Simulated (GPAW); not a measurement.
# Cu2O (Cuprite) (Pn-3m) in GPAW: further runs

The runs below take Cu2O (Cuprite) through band structure, equation of state, with PBEsol, PBEsol+D3, OLYP+D3.

Program: GPAW 26.7.0. These are calculated values, not measurements. Logs are shortened: lines on timing, memory, paths and dates and some standing lists are left out, and cuts for length are marked. The log counts tension as positive stress, the text compression.

**Measured values to compare with.**

From “Importance of surface oxygen vacancies for ultrafast hot carrier relaxation and transport in Cu2O”, 2021, arxiv:2103.03167, for a bulk crystal of Cu2O: band gap 2.17 eV (direct).

From “Phonons, Nature of Bonding and Their Relation to Anomalous Thermal Expansion Behavior of M2O (M=Au, Ag, Cu)”, 2013, arxiv:1311.4701, for a bulk crystal of Cu2O: bulk modulus 112 GPa.

The results are compared with them further down.

## 1. Starting point

The structure is cubic, space group Pn-3m (No. 224). Conventional cell: a = 4.260 Å, b = 4.260 Å, c = 4.260 Å, α = 90.00°, β = 90.00°, γ = 90.00°. Cu (site symmetry -3m) is surrounded by 2 O at 1.84 Å. O (site symmetry -43m) is surrounded by 4 Cu at 1.84 Å.

## 2. Band structure, PBEsol

The input, run.py:

```python
from ase.dft.bandgap import bandgap
from ase.io import read, write
from ase.units import GPa
from gpaw import GPAW, PW, setup_paths

setup_paths.insert(0, '.')

atoms = read('Cu2O.cif')

calc = GPAW(mode=PW(800),
            xc='PBEsol',
            kpts={'size': (5, 5, 5), 'gamma': True},
            occupations={'name': 'fermi-dirac', 'width': 0.05},
            nbands=51,
            convergence={'density': 1e-05, 'energy': 1e-05},
            maxiter=150,
            txt='gpaw.txt')
atoms.calc = calc
energy = atoms.get_potential_energy()
forces = atoms.get_forces()
stress = atoms.get_stress()
calc.write('gs.gpw')
write('result.traj', atoms)
print(f'Energy: {energy:.6f} eV')
print('Forces (eV/A):')
print(forces.round(4))
print('Stress (GPa):', (stress / GPa).round(3))
print('Fermi level:', round(calc.get_fermi_level(), 4), 'eV')
print(f'Gap: {bandgap(calc)[0]:.4f} eV, direct: {bandgap(calc, direct=True)[0]:.4f} eV')

path = atoms.cell.bandpath('GXMGRX,MR', npoints=100, eps=1e-4)
bs_calc = calc.fixed_density(kpts=path, symmetry='off', nbands=72,
                             convergence={'bands': 'CBM+6.0', 'eigenstates': 1e-6}, txt='bands.txt')
bs = bs_calc.band_structure()
bs.write('bs.json')
print(f'Gap on the path: {bandgap(bs_calc)[0]:.4f} eV')
```

The input, Cu2O.cif:

```cif
data_Cu2O
_cell_length_a 4.26000000
_cell_length_b 4.26000000
_cell_length_c 4.26000000
_cell_angle_alpha 90.00000000
_cell_angle_beta 90.00000000
_cell_angle_gamma 90.00000000
_space_group_name_H-M_alt 'P1'
_space_group_name_Hall 'P 1'
_space_group_IT_number 1
loop_
_space_group_symop_operation_xyz
'x,y,z'
loop_
_atom_site_label
_atom_site_type_symbol
_atom_site_symmetry_multiplicity
_atom_site_Wyckoff_symbol
_atom_site_fract_x
_atom_site_fract_y
_atom_site_fract_z
_atom_site_occupancy
Cu1 Cu 1 a 0.7500000000 0.2500000000 0.7500000000 1
Cu2 Cu 1 a 0.7500000000 0.7500000000 0.2500000000 1
Cu3 Cu 1 a 0.2500000000 0.7500000000 0.7500000000 1
Cu4 Cu 1 a 0.2500000000 0.2500000000 0.2500000000 1
O1 O 1 a 0.5000000000 0.5000000000 0.5000000000 1
O2 O 1 a 0.0000000000 0.0000000000 0.0000000000 1
```

Potentials or basis: PAW data sets generated in the run's folder for this functional, pw.

The run is started by

```bash
$ gpaw-setup -f PBEsol Cu O
$ OMP_NUM_THREADS=1 python run.py
```

gpaw.txt:

```text
__  _  _
 | _ |_)|_||  |
 |__||  | ||/\| - 26.7.0

Input parameters:
  mode=PW(ecut=800.0),
  convergence={'density': 1e-05, 'energy': 1e-05},
  kpts=MonkhorstPack(size=(5, 5, 5), gamma=True),
  maxiter=150,
  nbands=51,
  occupations=Occupations(name='fermi-dirac', width=0.05),
  xc=XC(name='PBEsol')

Diagonalizing LCAO Hamiltonian
Converting LCAO to pw mode
    .---------.
   /|         |
  / | Cu      |
 *  |         |
 |  |  O CuCu |
 |  .---------.
 | /Cu       /
 |/         /
 O---------*

Atoms  # Å, Bohr magnetons
|   | symbol |        x |        y |        z |    initial magnetic moments |
|---|--------|----------|----------|----------|-----------------------------|
| 0 |     Cu | 3.195000 | 1.065000 | 3.195000 | ( 0.0000,  0.0000,  0.0000) |
| 1 |     Cu | 3.195000 | 3.195000 | 1.065000 | ( 0.0000,  0.0000,  0.0000) |
| 2 |     Cu | 1.065000 | 3.195000 | 3.195000 | ( 0.0000,  0.0000,  0.0000) |
| 3 |     Cu | 1.065000 | 1.065000 | 1.065000 | ( 0.0000,  0.0000,  0.0000) |
| 4 |      O | 2.130000 | 2.130000 | 2.130000 | ( 0.0000,  0.0000,  0.0000) |
| 5 |      O | 0.000000 | 0.000000 | 0.000000 | ( 0.0000,  0.0000,  0.0000) |

Unit cell  # Å
| periodic |        x |        y |        z |  lengths |    angles |
|----------|----------|----------|----------|----------|-----------|
|      yes | 4.260000 | 0.000000 | 0.000000 | 4.260000 | 90.000000 |
|      yes | 0.000000 | 4.260000 | 0.000000 | 4.260000 | 90.000000 |
|      yes | 0.000000 | 0.000000 | 4.260000 | 4.260000 | 90.000000 |

Number of symmetries: 24
Symmetry operations  # r_c * U_cc + t_c -> r_c
|    | kind |            matrix            |
|----|------|------------------------------|
|  0 |  E   |  1, 0, 0,  0, 1, 0,  0, 0, 1 |
|  1 |  σ   |  1, 0, 0,  0, 0, 1,  0, 1, 0 |
|  2 |  σ   |  1, 0, 0,  0, 0,-1,  0,-1, 0 |
|  3 |  C2  |  1, 0, 0,  0,-1, 0,  0, 0,-1 |
|  4 |  σ   |  0, 1, 0,  1, 0, 0,  0, 0, 1 |
|  5 |  C3  |  0, 1, 0,  0, 0, 1,  1, 0, 0 |
|  6 |  C3  |  0, 1, 0,  0, 0,-1, -1, 0, 0 |
|  7 |  S4  |  0, 1, 0, -1, 0, 0,  0, 0,-1 |
|  8 |  C3  |  0, 0, 1,  1, 0, 0,  0, 1, 0 |
|  9 |  σ   |  0, 0, 1,  0, 1, 0,  1, 0, 0 |
| 10 |  S4  |  0, 0, 1,  0,-1, 0, -1, 0, 0 |
| 11 |  C3  |  0, 0, 1, -1, 0, 0,  0,-1, 0 |
| 12 |  C3  |  0, 0,-1,  1, 0, 0,  0,-1, 0 |
| 13 |  σ   |  0, 0,-1,  0, 1, 0, -1, 0, 0 |
| 14 |  S4  |  0, 0,-1,  0,-1, 0,  1, 0, 0 |
| 15 |  C3  |  0, 0,-1, -1, 0, 0,  0, 1, 0 |
| 16 |  S4  |  0,-1, 0,  1, 0, 0,  0, 0,-1 |
| 17 |  C3  |  0,-1, 0,  0, 0, 1, -1, 0, 0 |
| 18 |  C3  |  0,-1, 0,  0, 0,-1,  1, 0, 0 |
| 19 |  σ   |  0,-1, 0, -1, 0, 0,  0, 0, 1 |
| 20 |  C2  | -1, 0, 0,  0, 1, 0,  0, 0,-1 |
| 21 |  S4  | -1, 0, 0,  0, 0, 1,  0,-1, 0 |
| 22 |  S4  | -1, 0, 0,  0, 0,-1,  0, 1, 0 |
| 23 |  C2  | -1, 0, 0,  0,-1, 0,  0, 0, 1 |

BZ-sampling:
  Number of BZ points: 125
  Number of IBZ points: 10

  Monkhorst-Pack size: [5, 5, 5]
  Monkhorst-Pack shift: [0, 0, 0]

K-points  # in reciprocal-cell coordinates
|   |                                coordinates |     weight |
|---|--------------------------------------------|------------|
| 0 | (  0.00000000,   0.00000000,   0.00000000) | 0.00800000 |
| 1 | (  0.20000000,   0.00000000,   0.00000000) | 0.04800000 |
| 2 | (  0.20000000,   0.20000000,   0.00000000) | 0.09600000 |
| 3 | (  0.20000000,   0.20000000,   0.20000000) | 0.06400000 |
| 4 | (  0.40000000,   0.00000000,   0.00000000) | 0.04800000 |
| 5 | (  0.40000000,   0.20000000,   0.00000000) | 0.19200000 |
| 6 | (  0.40000000,   0.20000000,   0.20000000) | 0.19200000 |
| 7 | (  0.40000000,   0.40000000,   0.00000000) | 0.09600000 |
| 8 | (  0.40000000,   0.40000000,   0.20000000) | 0.19200000 |
| 9 | (  0.40000000,   0.40000000,   0.40000000) | 0.06400000 |

Plane wave coefficients: 4000
Cutoff: 800.0 eV

Spin-components: 1 (collinear spins)
Bands:           51
Projectors:      34
Spin-degeneracy: 2
Datatype:        complex128

Parallelization:
  kpt:    1
  domain: 1
  band:   1

Density:
  Valence electrons: 56.0
  Components: 1
  Grid points: [28 28 28]
  Charge: 0.0  # |e|

Potential:
  Grid points: [28 28 28]

species:
  Cu:
    name:    Copper
    Z:       29.0
    valence: 11
    core:    18
    charge:  0.0  # [|e|]
    compensation charges:
      type: gauss
      rc: 0.33  # [Å]
      lmax: 2
    cutoffs:
      filter: 2.06  # [Å]
      core: 2.43  # [Å]
    projectors
    | kind |    occ | energy [eV] | rcut [Å] |
    |------|--------|-------------|----------|
    |   4s |  1.000 |      -4.607 |    1.164 |
    |   4p |  0.000 |      -0.637 |    1.164 |
    |   3d | 10.000 |      -5.060 |    1.058 |
    |    s |        |      22.604 |    1.164 |
    |    p |        |      26.574 |    1.164 |
    |    d |        |      22.151 |    1.058 |

    Using partial waves for Cu as LCAO basis

  O:
    name:    Oxygen
    Z:       8.0
    valence: 6
    core:    2
    charge:  0.0  # [|e|]
    compensation charges:
      type: gauss
      rc: 0.21  # [Å]
      lmax: 2
    cutoffs:
      filter: 1.17  # [Å]
      core: 0.83  # [Å]
    projectors
    | kind |    occ | energy [eV] | rcut [Å] |
    |------|--------|-------------|----------|
    |   2s |  2.000 |     -23.808 |    0.688 |
    |   2p |  4.000 |      -8.972 |    0.598 |
    |    s |        |       3.404 |    0.688 |
    |    p |        |      18.239 |    0.598 |
    |    d |        |       0.000 |    0.619 |

    Using partial waves for O as LCAO basis

Reference energy: -184005.855833  # eV

eigensolver:
  PPCG
  Converge bands: occupied
  niter=2

density mixing:
  MSR1-Mixer
  Pratt-step length: 0.05
  Maximum mixing coefficient: 0.75
  Old densities: 10
  SVD Regularization: 0.005
  Good broyden scale: 1.0
  Trust region scale: 1.0
  Backstep threshold: 4.0
  History deletion threshold: 6.0
  Fourier metric: weight=20.0, sigma=0.015

occupation numbers:
  Fermi-Dirac:
    width: 0.0500  # eV

poisson solver:
  ecut: 6400.0  # eV

xc functional:
  name: PBEsol with 2 nearest neighbor stencil

convergence criteria:
- Maximum integral of absolute [dens]ity change: 1e-05 electrons / valence electron
- Maximum [total energy] change in last 3 cyles: 1e-05 eV / valence electron
- Maximum integral of absolute [eigenst]ate change: 4e-08 eV^2 / valence electron
maximum number of iterations: 150

SCF iterations
|iter     | |      energy | eigst |  dens |
|---------|-|-------------|-------|-------|
|iter:   1| |  -35.948111 | +0.42 |       |
|iter:   2| |  -33.507117 | -1.48 | -0.96 |
|iter:   3| |  -30.088950 | -1.14 | -1.07 |
|iter:   4| |  -30.032760 | -3.13 | -1.73 |
|iter:   5| |  -29.995669 | -3.59 | -1.89 |
|iter:   6| |  -29.993997 | -4.53 | -2.54 |
|iter:   7| |  -29.993980 | -5.65 | -3.12 |
|iter:   8| |  -29.993983c| -6.20 | -3.70 |
|iter:   9| |  -29.993978c| -6.76 | -4.08 |
|iter:  10| |  -29.993978c| -7.56c| -4.52 |
|iter:  11| |  -29.993978c| -7.47c| -4.74 |
|iter:  12| |  -29.993978c| -8.32c| -5.88c|

Converged in 12 steps
Energy contributions relative to reference atoms: (reference = -184005.855833)

Energy contributions:
  Kinetic:         -19.105661
  Coulomb:           7.732265
  Zero:              0.779106
  External:          0.000000
  Xc:              -19.399617
  Entropy:          -0.000143
  Spinorbit:         0.000000
  ----------------------------
  Free energy:     -29.994049
  Extrapolated:    -29.993978

dipole moment: (-11.942730, -11.942730, -11.942730)  # |e|*Ang

Fermi level: 5.468
Eigenvalues  # (at kpt = [0.000, 0.000, 0.000])
| band index |      eig [eV] | occ [0-2] |
|------------|---------------|-----------|
|          0 |       -14.884 |     2.000 |
|        ... |               |           |
|         20 |         3.409 |     2.000 |
|         21 |         3.409 |     2.000 |
|         22 |         3.602 |     2.000 |
|         23 |         3.602 |     2.000 |
|         24 |         3.602 |     2.000 |
|         25 |         5.173 |     1.995 |
[... 8 lines left out ...]
|         34 |        14.446 |     0.000 |
|         35 |        14.446 |     0.000 |
|        ... |               |           |
|         50 |        28.389 |     0.000 |

Gap: 0.510 eV
Transition (v -> c):
  (s=0, k=0, n=27, [0.00, 0.00, 0.00]) -> (s=0, k=0, n=28, [0.00, 0.00, 0.00])
No difference between direct/indirect transitions

Forces  # eV/Ang
|        x |        y |        z |
|----------|----------|----------|
| -0.00001 |  0.00001 | -0.00001 |  # Cu   0
| -0.00001 | -0.00001 |  0.00001 |  # Cu   1
|  0.00001 | -0.00001 | -0.00001 |  # Cu   2
|  0.00001 |  0.00001 |  0.00001 |  # Cu   3
|  0.00000 |  0.00000 |  0.00000 |  # O    4
| -0.00000 |  0.00000 |  0.00000 |  # O    5

Stress tensor  # eV/Ang^3
|         x |         y |         z |
|-----------|-----------|-----------|
|  0.005118 |  0.000000 | -0.000000 |
|  0.000000 |  0.005118 | -0.000000 |
| -0.000000 | -0.000000 |  0.005118 |

# Writing to gs.gpw (mode='')
```

Run time: 4.5 min. Hardware: 1 thread of Intel Xeon Platinum 8375C at 2.90GHz (Ice Lake), shared host; peak memory 0.82 GiB.

Results:

- Free energy: -29.9940 eV
- Pressure: -0.8 GPa
- Band gap on the k mesh: 0.51 eV, direct
- Band gap along the path: 0.51 eV, direct

Levels at the corners of the path, in eV from the valence-band top:
```tsv
point	band 26	band 27	band 28	band 29	band 30	band 31
Γ	0.00	0.00	0.00	0.51	1.17	1.17
X	-1.20	-0.40	-0.40	2.24	2.24	4.18
M	-1.21	-0.66	-0.66	1.87	1.87	3.83
Γ	0.00	0.00	0.00	0.51	1.17	1.17
R	-0.57	-0.57	-0.57	2.40	2.40	2.40
X	-1.20	-0.40	-0.40	2.24	2.24	4.18
M	-1.21	-0.66	-0.66	1.87	1.87	3.83
R	-0.57	-0.57	-0.57	2.40	2.40	2.40
```

Caveat: with these Cu and Au data sets, volumes or pressures lay over 1.5 % or 2 GPa off other programs in two to four cells of ten.

(Part 1 of 2 ends here.)
